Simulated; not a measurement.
# HC: what changed settings do, part 2 of 2

The task: vary one input for HC at random, run each variation, and where one fails, undo its changes one group at a time.

DFT PBE, scalar-relativistic, plane waves, PAW for the reference; the trials change it, as their inputs show. The steps go on from the part before.

These settings were drawn at random to show what each does; none of the numbers is a converged property of the crystal.

The input of step 2, to which the differences refer:

```yaml
crystal:
  lattice:
    - [2.5281676507, 0.0, 0.0]
    - [-1.2640838253, 2.1894574105, 0.0]
    - [0.0, 0.0, 4.8734453]
  atoms:
    - { symbol: H, position: [0.33333333, 0.66666667, 0.77382808] }
    - { symbol: H, position: [0.66666667, 0.33333333, 0.22617192] }
    - { symbol: C, position: [0.33333333, 0.66666667, 0.54708427] }
    - { symbol: C, position: [0.66666667, 0.33333333, 0.45291573] }
basis:
  ecutwfc: 420
kpoints:
  mp_grid: { grid: [12, 12, 6] }
hamiltonian:
  xc: pbe
scf:
  occupations: { method: gaussian, width: 0.1 }
output:
  forces: true
  stress: true
  eigenvalues: true
```

## 12. Trial 5

Contents of input.yaml:

```yaml
crystal:
  lattice:
    - [2.5281676507, 0.0, 0.0]
    - [-1.2640838253, 2.1894574105, 0.0]
    - [0.0, 0.0, 4.8734453]
  atoms:
    - { symbol: H, position: [0.3333333333, 0.6666666667, 0.77382808] }
    - { symbol: H, position: [0.6666666667, 0.3333333333, 0.22617192] }
    - { symbol: C, position: [0.3333333333, 0.6666666667, 0.54708427] }
    - { symbol: C, position: [0.6666666667, 0.3333333333, 0.45291573], spin: 2.0 }
total_charge: -0.5
basis:
  ecutwfc: 420
kpoints:
  mp_grid: { grid: [3, 3, 1], shift: [0.27, 0.28, 0.14] }
hamiltonian:
  xc: pbesol
scf:
  occupations: { method: cold, width: 0.73 }
  lower_state_search: "off"
output:
  forces: true
  stress: true
  eigenvalues: true
  populations: true
  dos: { projected: true }
magnetization:
  spin_polarized: true
  magnetic_field: 100
```

The run is started by

```sh
$ dft run input.yaml --threads 1 --pin off --max-ram 1331MiB --backend cpu --events-out ev --progress --plain --runs-dir out
```

Output (excerpt; [...] marks lines left out):

```text
Warning: crystal.symmetry: narrowed to the stabiliser of the k-point mesh — unitary ops 6 → 1; excluded 5 operations that carry the 3×3×1 mesh (shift [0.27, 0.28, 0.14]) neither onto itself nor onto its reverse (the run samples exactly the mesh kpoints.mp_grid names, as under [...]
Warning: RAYON_NUM_THREADS=1 ignored (pool sized by the plan → 1); use --threads N
[...]
Pseudopotentials: kind: paw
Pseudopotential: H, paw, valence charge 1, recommended cutoff 420 eV (normal), H.paw
Pseudopotential: C, paw, valence charge 4, recommended cutoff 420 eV (normal), C.paw
Functional definition: PBEsol
[...]
Crystal: 4 atoms, lattice volume = 26.976 Å³
Basis set: ecut = 420 eV, 527 PW (Γ), exchange–correlation on 36×36×72 points (8 copies of the dense FFT grid, shifted against one another)
Bands: 11, of which v1, the nominal top of the filled ones, is band 5 counted from 1 (4 counted from 0)
Symmetry: 1 space group operations
k-points: 9
[...]
Starting moments: Σ|m| = 2 μB on 1 of 4 sites
[...]
Free energy (F): -521.257899 eV
[...]
E sigma→0 (E₀):  -521.221940 eV
Entropy (-TS):   -0.107877 eV (-26.969 meV/atom)
Fermi energy:    8.600592 eV
[...]
--- Forces (eV/Å), atoms counted from 1 ---
  atom   1  H     -0.00951862    -0.02023906     0.51074910
  atom   2  H      0.00951862     0.02023914    -0.51074895
  atom   3  C      0.05870116    -0.02385936    -0.51585438
  atom   4  C     -0.05870113     0.02385955     0.51585021
[...]
--- Stress (GPa, compression-positive) ---
       -6.637588      -1.560985       0.183233
       -1.560985      -8.809124      -0.007020
        0.183233      -0.007022       8.446353
  P = ⅓ Tr σ = -2.3335 GPa (-23.335 kbar)
--- Band table (eV; the first three rows and the last of 18) ---
  k-point 0 ↑: bands = ["-14.3037", "-6.3108", "-0.3498", "0.4420", "1.5384", "8.3172", "12.0040", "12.5680", "13.8815", "16.3187", "20.5389"]
[...]
--- Löwdin populations: 4 sites ---
  site symbol       q [e]    m [muB]
     0      H      0.9326     0.0464
     1      H      0.9326     0.0464
     2      C      4.2248     0.0747
     3      C      4.2248     0.0747
  spilling = 0.017645 (of n_electrons = 10.500000)
```

Run time: 1.3 s. Hardware: 1 thread of an x86-64 CPU, shared host; peak memory 0.34 GiB.

The run converges in 17 SCF iterations on 9 irreducible k-points: pressure -2.33 GPa (with the neutralising background of the charged cell), largest force 0.520 eV/Å, no gap on the mesh, cell moment 0.33 μB. It warns that the state wasn't tested for a lower one; that the mesh lowers the symmetry.

## 13. Trial 6

Contents of input.yaml:

```yaml
crystal:
  lattice:
    - [2.5281676507, 0.0, 0.0]
    - [-1.2640838253, 2.1894574105, 0.0]
    - [0.0, 0.0, 4.8734453]
  atoms:
    - { symbol: H, position: [0.3333333333, 0.6666666667, 0.77382808] }
    - { symbol: H, position: [0.6666666667, 0.3333333333, 0.22617192] }
    - { symbol: C, position: [0.3333333333, 0.6666666667, 0.54708427] }
    - { symbol: C, position: [0.6666666667, 0.3333333333, 0.45291573] }
basis:
  ecutwfc: 360
  xc_grid: 2
kpoints:
  mp_grid: { grid: [12, 12, 6] }
hamiltonian:
  xc: pbe
scf:
  occupations: { method: gaussian, width: 0.1 }
  max_iter: 30
  convergence: { dr2_threshold: "1e-11 eV" }
output:
  forces: true
  stress: true
  eigenvalues: true
```

The run is started by

```sh
$ dft run input.yaml --threads 1 --pin off --max-ram 1331MiB --backend cpu --events-out ev --progress --plain --runs-dir out
```

Output (excerpt; [...] marks lines left out):

```text
Warning: basis.ecutwfc = 360 eV is below the records' recommended 420 eV, and the density's cutoff is lower with it unless basis.ecutrho_ratio is high enough to keep the records' density cutoff: compare with a run at a higher cutoff
Warning: RAYON_NUM_THREADS=1 ignored (pool sized by the plan → 1); use --threads N
[...]
Pseudopotentials: kind: paw
Pseudopotential: H, paw, valence charge 1, recommended cutoff 420 eV (normal), H.paw
Pseudopotential: C, paw, valence charge 4, recommended cutoff 420 eV (normal), C.paw
Functional definition: PBE
[...]
Crystal: 4 atoms, lattice volume = 26.976 Å³
Basis set: ecut = 360 eV, 411 PW (Γ), exchange–correlation on 32×32×64 points (8 copies of the dense FFT grid, shifted against one another)
Bands: 9, of which v1, the nominal top of the filled ones, is band 5 counted from 1 (4 counted from 0)
Symmetry: 12 space group operations
Space group: P-3m1 (ITA 164), of the structure as read, at distance tolerance 3.0e-5 Å
k-points: 100 of 864
[...]
SCF iter   1: F=—  HF=-533.972119 eV  |F-HF|=—  |Δ(HF+E_count)|=         —  Δρ=4.59e-3  dr2=7.17e-3  ethr=1.77e-3  ⟨swp⟩=4.3  Hψ=5410  notcnv=0
[...]
SCF iter   7: F=-533.975528 eV  HF=-533.975528 eV  |F-HF|=1.32e-11  |Δ(HF+E_count)|=  7.05e-10  Δρ=1.54e-7  dr2=3.57e-12  ethr=1.00e-12  ⟨swp⟩=4.9  Hψ=4249  notcnv=0
[...]
SCF converged after 7 iterations
Free energy (F): -533.975528 eV
[...]
E sigma→0 (E₀):  -533.975528 eV
Fermi energy:    5.095789 eV
[...]
--- Forces (eV/Å), atoms counted from 1 ---
  atom   1  H      0.00000000     0.00000000     0.15306052
  atom   2  H     -0.00000000    -0.00000000    -0.15306052
  atom   3  C     -0.00000000     0.00000000    -0.12761573
  atom   4  C      0.00000000    -0.00000000     0.12761573
[...]
--- Stress (GPa, compression-positive) ---
        2.367190      -0.000000       0.000000
       -0.000000       2.367190      -0.000000
        0.000000      -0.000000       2.991414
  P = ⅓ Tr σ = 2.5753 GPa (25.753 kbar)
--- Band table (eV; the first three rows and the last of 100) ---
  k-point 0: bands = ["-14.2215", "-6.2013", "-0.3455", "3.3881", "3.3881", "10.4235", "12.4016", "12.4158", "12.4158"]
[...]
```

It took 0.93 s on 1 thread of an x86-64 CPU, shared host; peak memory 0.37 GiB.

The run converges in 7 SCF iterations on 100 irreducible k-points: energy 12.9 meV per atom above the reference, pressure 2.58 GPa, largest force 0.153 eV/Å, gap between the k-points 3.41 eV. It warns that the cutoff lies under the recommended one.

## 14. The trials side by side

What follows sums up all 2 parts.

```
trial                                                                                                                             keys drawn  first outcome                                            set back  last run, energy against the reference (per atom)  its CPU time
    1                                                                              the structure, the dispersion correction, the occupations        refused                                       the structure                                                n/a         1.9 s
    2                                                                                                                           the k-points      converged                                                none                                           20.2 meV        0.31 s
    3                                                                                                             the band count, the charge        refused                                      the band count                                                n/a         1.4 s
    4  the Hubbard term, the structure, the SCF limits, the k-points, the occupations, the density cutoff, the symmetry keys, the functional        refused  the structure, the symmetry keys, the Hubbard term                                                n/a        0.37 s
    5                                                 the charge, the k-points, the occupations, the spin settings, the task, the functional      converged                                                none                                                n/a         1.3 s
    6                                                                    the wavefunction cutoff, the SCF limits, the grid and accuracy keys      converged                                                none                                           12.9 meV        0.92 s
```

Of the 6 drawn inputs in this table 3 converged at once. The first thing set back was most often the structure. Energies (at zero smearing) are compared only where functional, U, dispersion, potentials, charge, fields and number of atoms are the reference's. The inputs are trials, many of them unsound on purpose. Their numbers show the effect of the settings and aren't properties of the material.
